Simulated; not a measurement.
## Response of LiPb to small distortions

```
Li Pb
1.0
     3.52200    0.00000    0.00000
     0.00000    3.52200    0.00000
     0.00000    0.00000    3.52200
Li Pb
1 1
Direct
  0.50000 0.50000 0.50000
  0.00000 0.00000 0.00000
```

Atoms are numbered in the order listed.

Conventional cell: a = 3.522 Å, b = 3.522 Å, c = 3.522 Å, α = 90.00°, β = 90.00°, γ = 90.00°. Li (atom 1) has 8 Pb at 3.05 Å as nearest neighbours. Pb (atom 2) is surrounded by 8 Li at 3.05 Å.

The cell is COD entry 1522614, as deposited and not checked against the literature; nothing was relaxed. It is an old determination, and later ones may differ.

No spin–orbit coupling, which matters for the heavy atoms here.

The calculation used an electronic-structure code, DFT, PBE, all-electron PAW with datasets made for the crystal, scalar-relativistic.

Numerical set-up: a Γ-centred 10×10×10 k mesh, Fermi–Dirac smearing of 0.03 eV, cutoff 260 eV (chosen by the program for this cell), no spin polarisation.

The unchanged cell is at 1.36 GPa.

In a metal, stresses and small energies carry noise from the k mesh.

x, y and z are the Cartesian axes of the cell as listed; fractional coordinates follow a strain, and an engineering shear is twice the off-diagonal strain component.

Problem. One change gave: energy change under 1 meV/atom; stress change (xx, yy, zz, yz, xz, xy) 0.05, 0.05, -0.05, 0.00, 0.00, 0.46 GPa, compression positive. Which change was it?
A. z strained by +1 % at fixed volume
B. xy engineering shear strain of -3 %
C. atom 1 (Li) moved by (0.0462, 0.0462, 0.0462) Å

Solution. B. For z strained by +1 % at fixed volume: energy change under 1 meV/atom; stress change (xx, yy, zz, yz, xz, xy) 0.18, 0.18, -0.27, 0.00, 0.00, 0.00 GPa, compression positive. For atom 1 (Li) moved by (0.0462, 0.0462, 0.0462) Å: energy change +3 meV/atom; stress change (xx, yy, zz, yz, xz, xy) 0.04, 0.04, 0.04, 0.04, 0.04, 0.04 GPa, compression positive; change of the force on Li1 (-0.073, -0.073, -0.073) eV/Å.

Problem. What force constant does this one finite step give for Li1 along its displacement (all its periodic images move with it)?

Solution. k = −ΔF·u/|u|² = 1.59 eV/Å², so the force pulls the atom back.

Time and hardware: 4 timed runs behind this (inputs of 2 atoms) needed 7.7 to 15 s of wall time each, on one thread of Arm Neoverse V2 (where recorded). Launch command: `dft run input.yaml --threads 1 --pin off --max-ram 2048MiB --backend cpu --events-out ev --progress --plain --runs-dir out`. Some hosts were shared, and the program was a development build.
